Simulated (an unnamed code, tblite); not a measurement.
Cd₂TeSe: GFN2-xTB, run from Python

These are simulated results from tblite 0.8.0, not measurements. The cell began as a database structure and was relaxed with r2SCAN in plane waves (unnamed code). It may be hypothetical. All runs are without spin polarisation.

The symmetry is R3m (No. 160, trigonal); a = 4.491 Å, c = 21.990 Å in the conventional setting, 32.00 Å³ an atom. Cd has 1 Se at 2.65 Å and 3 Te at 2.80 Å; Cd has 3 Se at 2.71 Å and 1 Te at 2.84 Å; Te has 4 Cd at 2.80–2.84 Å; Se has 4 Cd at 2.65–2.71 Å.

tblite solves periodic systems at the zone centre alone, so the script builds a cluster of 3×3×1 conventional cells (108 atoms), which folds in a coarse mesh of k points.

run.py reads:

```python
import json
from ase import Atoms
from ase.build import make_supercell
from ase.units import Bohr, GPa, Hartree
from tblite.interface import Calculator

atoms = Atoms(['Cd', 'Cd', 'Te', 'Se'],
              cell=[[2.245338, 1.296346, 7.330114], [-2.245338, 1.296346, 7.330114], [-0.0, -2.592693, 7.330114]],
              scaled_positions=[[0.005263, 0.005263, 0.005263], [0.494871, 0.494871, 0.494871], [0.623943, 0.623943, 0.623943], [0.125924, 0.125924, 0.125924]],
              pbc=True)
cluster = make_supercell(atoms, [[0, 3, -3], [3, -3, 0], [-1, -1, -1]])
calc = Calculator('GFN2-xTB', cluster.numbers, cluster.positions / Bohr, lattice=cluster.cell[:] / Bohr, periodic=cluster.pbc)
calc.set('temperature', 0.02 / Hartree)
calc.set('max-iter', 150)
res = calc.singlepoint()
levels = res.get('orbital-energies') * Hartree
nv = round(res.get('orbital-occupations').sum() / 2)
cells = len(cluster) // len(atoms)
out = {'energy_per_cell': res.get('energy') * Hartree / cells, 'homo': levels[nv - 1], 'lumo': levels[nv],
       'stress': (-res.get('virial') * Hartree / cluster.get_volume() / GPa).tolist(), 'charges': res.get('charges')[:len(atoms)].tolist(), 'electrons': 2 * nv / cells}
json.dump(out, open('results.json', 'w'))
for key, value in out.items():
    print(key, value)
```

Command: `python run.py`.

Output:

```
------------------------------------------------------------
  cycle        total energy    energy error   density error
------------------------------------------------------------
      1     -193.6503350373  -1.9409606E+02   4.5894570E-01
      2     -199.4901039837  -5.8397689E+00   3.4323271E-01
      3     -203.4297818507  -3.9396779E+00   1.8059204E-01
      4     -206.7154128160  -3.2856310E+00   1.0027802E-01
      5     -206.6038606321   1.1155218E-01   8.3866903E-02
      6     -207.0521826896  -4.4832206E-01   3.4673962E-02
      7     -207.1252908016  -7.3108112E-02   1.5086253E-02
      8     -206.9208511771   2.0443962E-01   4.2985112E-02
      9     -207.1152289265  -1.9437775E-01   1.8196237E-02
     10     -207.1258822776  -1.0653351E-02   4.7758671E-03
     11     -207.1215227395   4.3595381E-03   5.6962043E-03
     12     -207.1258837460  -4.3610065E-03   1.5626607E-03
     13     -207.1261546090  -2.7086299E-04   7.6625707E-04
     14     -207.1261992363  -4.4627269E-05   5.2608382E-04
     15     -207.1262361301  -3.6893792E-05   6.7447176E-05
     16     -207.1262360520   7.8040443E-08   6.9747581E-05
     17     -207.1262365796  -5.2752503E-07   3.6305245E-05
     18     -207.1262367442  -1.6466151E-07   1.0047632E-05
------------------------------------------------------------

energy_per_cell -208.7478512526437
homo -10.095144517909185
lumo -8.152346707958248
stress [[3.453097148761252, -2.7245676521133526e-06, -3.2216424383325443e-07], [-2.724567652057795e-06, 3.4531068316483733, 4.263268878202481e-06], [-3.2216424384835665e-07, 4.263268878169108e-06, 1.560455966333948]]
charges [0.19920247223709686, 0.28789175311934034, -0.0616057924900191, -0.4254907197790299]
electrons 16.0
```

The cycle table is in hartree for the whole cluster, and the lines after it are in eV (the energy for one cell). The printed stress is in GPa and positive in compression, and the pressure is its mean diagonal.

GFN2-xTB gives a gap of 1.94 eV. On the same cell, plane-wave PBE (unnamed code, 6×6×6 k points and the special points) gives a gap of 0.20 eV and r2SCAN a gap of 0.64 eV; on shared hosts these took about 35 and 72 core-seconds on the 4-atom cell. Spin-orbit coupling, left out in all these runs, can cut or reorder the gap by tenths of an eV, up to about 1 eV with Pb or Bi. xTB was fitted to molecules, so gaps, charges and pressures of solids can be far off, and the gap also depends on the size of the cluster.

The same script was run on cells scaled at fixed shape and fractional coordinates:

| volume (Å³/atom) | energy (meV/atom) | pressure (GPa, positive in compression) | gap (eV) |
| --- | --- | --- | --- |
| 28.16 | 139.3 | 9.49 | 3.46 |
| 30.08 | 49.9 | 5.62 | 2.62 |
| 32.00 | 0.0 | 2.82 | 1.94 |
| 33.92 | -21.4 | 0.81 | 1.41 |
| 35.84 | -21.8 | -0.69 | 0.99 |

A Birch-Murnaghan fit puts the minimum at 34.91 Å³/atom, 9.1 % above the given cell, with a bulk modulus of 26.7 GPa at fixed shape.

xTB was fitted mostly to molecules, and a small cluster samples few k points, so gaps, pressures and kinks along a curve can be far from a solid's.

Spin-orbit coupling is left out, which matters wherever the heavy atoms make up the band edges.
